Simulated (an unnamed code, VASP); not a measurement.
Two plane-wave programs on Al6Ru

```
Al Ru
1.0
     3.72977   -3.26013    0.00000
     3.72977    3.26013    0.00000
     0.00000    0.00000    8.91301
Al Ru
12 2
Cartesian
  2.3797 0.0000 0.0000
  5.0798 0.0000 4.4565
  5.0798 0.0000 0.0000
  2.3797 0.0000 4.4565
  3.7298 -2.3290 0.8771
  3.7298 2.3290 5.3336
  3.7298 -2.3290 3.5794
  3.7298 2.3290 8.0359
  2.3806 1.9436 2.2283
  5.0789 -1.9436 6.6848
  5.0789 1.9436 2.2283
  2.3806 -1.9436 6.6848
  3.7298 -0.2284 2.2283
  3.7298 0.2284 6.6848
```

The cell comes from a database or a generator and needn't be the stable form of this composition.

Alike in both runs: task single point; functional PBE; k mesh 4 × 4 × 2; occupations gaussian, width 0.1 eV; no spin polarisation.

```csv
,VASP,unnamed code
version,VASP 6.6.1,unnamed code
potentials or method,"VASP PAW PBE potentials, release 64 (Al, Ru_pv)","scalar-relativistic, plane waves, PAW"
plane-wave cutoff (eV),520,420
valence electrons in the cell,64,68
```

```csv
,VASP,unnamed code,unnamed code less VASP
gap on the k mesh at the Fermi level (eV),none,none,-
pressure (GPa),3.1,3.1,+0.04
largest component of the traceless stress (GPa),0.60,0.61,+0.008
rms of the force components (eV/Å),0.045,0.043,-0.0011
```

Atom by atom the forces differ by 0.002 eV/Å (rms over components). A gap of «none» marks a metal or a gap that the smearing closes. The two sets of potentials don't hold the same shells in valence.
